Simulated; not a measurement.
# Notes on ScZn12

```
CELL_PARAMETERS angstrom
0.00000 0.00000 5.17584
4.43773 -4.43773 2.58792
4.43773 4.43773 -2.58792
ATOMIC_POSITIONS crystal
Zn 0.50000 0.00000 0.50000
Zn 0.50000 0.50000 0.00000
Zn 0.00000 0.00000 0.50000
Zn 0.00000 0.50000 0.00000
Sc 0.00000 0.00000 0.00000
Zn 0.00000 0.36100 0.36100
Zn 0.36100 0.63900 0.36100
Zn 0.00000 0.63900 0.63900
Zn 0.63900 0.36100 0.63900
Zn 0.50000 0.77700 0.77700
Zn 0.27700 0.22300 0.77700
Zn 0.50000 0.22300 0.22300
Zn 0.72300 0.77700 0.22300
```

Single point with PBE, no spin polarisation. Cutoff 420 eV, PAW datasets, 8×8×8 Γ-centred k mesh, fermi-dirac filling (width 0.1 eV).

Is the cell too large or too small?

The pressure is -1.1 GPa (compression positive), so with the atoms held at these fractions the cell would first shrink. The principal stresses -1.4, -1.4, -0.4 GPa differ, so its shape would change too.

Metal or insulator?

It is a metal, with about 3.2 states/eV a cell as the mean within 0.25 eV of the Fermi level.

Which atom feels the largest force, and which way?

The largest is on Zn6 (and as large on other atoms): 0.65 eV/Å, components (-0.65, 0.00, 0.00). It makes 180° with the line to a nearest neighbour, Zn8 at 2.47 Å, pointing away from it.

Which element gives electrons and which takes them?

Bader charges in e: Sc +1.42, Zn -0.17 to -0.05. In the mean Sc gives up most and Zn takes most.

Is it stable against the elements?

-0.12 eV an atom against the elements' usual phases (free molecules for gases, crystals otherwise, with no correction for O₂ or N₂), so it is bound against them; other compounds may still compete. Relaxing would lower it.

What do density and ELF say about some of the short contacts?

Zn–Zn at 2.47 Å: least valence density 0.32 e/Å³ and ELF 0.35 there. Sc–Zn at 3.20 Å: least valence density 0.11 e/Å³ and ELF 0.15 there. Both are smooth PAW fields, read partly inside the augmentation spheres.

Origin: a database entry at a rescaled volume.

Cost: 7.6 min on 1 thread of Arm Neoverse N1, with other jobs on the host, peak memory 1.2 GiB (start from a saved density). The time holds forces, stress, Bader, DOS, bands, ELF.
